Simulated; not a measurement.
A run of the program:

The input input.yaml:

```yaml
crystal:
  lattice:
    - [10.79, 0.0, 0.0]
    - [0.0, 3.82, 0.0]
    - [0.0, 0.0, 4.38]
  atoms:
    - { symbol: Se, position: [0.148, 0.25, 0.503] }
    - { symbol: Se, position: [0.648, 0.25, 0.997] }
    - { symbol: Se, position: [0.352, 0.75, 0.003] }
    - { symbol: Se, position: [0.852, 0.75, 0.497] }
    - { symbol: Ge, position: [0.879, 0.25, 0.106] }
    - { symbol: Ge, position: [0.379, 0.25, 0.394] }
    - { symbol: Ge, position: [0.621, 0.75, 0.606] }
    - { symbol: Ge, position: [0.121, 0.75, 0.894] }
hamiltonian:
  xc: pbe
  pseudopotentials: { kind: paw }
kpoints:
  mp_grid: { grid: [1, 3, 2] }
scf:
  occupations: { method: fermi_dirac, width: 0.05 }
output:
  forces: true
  stress: true
  eigenvalues: true
```

Potentials or basis: built-in PAW.

Run with:

```sh
$ dft run input.yaml --threads 2 --pin off --max-ram 5120MiB --backend cpu --events-out ev --progress --plain --runs-dir out
```

Hardware: 2 threads of Arm Neoverse V1, on a shared host.

Problem. Estimate the wall time of this run.

Solution. Run time: 2.3 s on 2 threads of Arm Neoverse V1, on a shared host, peak memory 0.48 GiB. Counts: scf iterations 7, plane waves 3547, k points 4, bands 72.
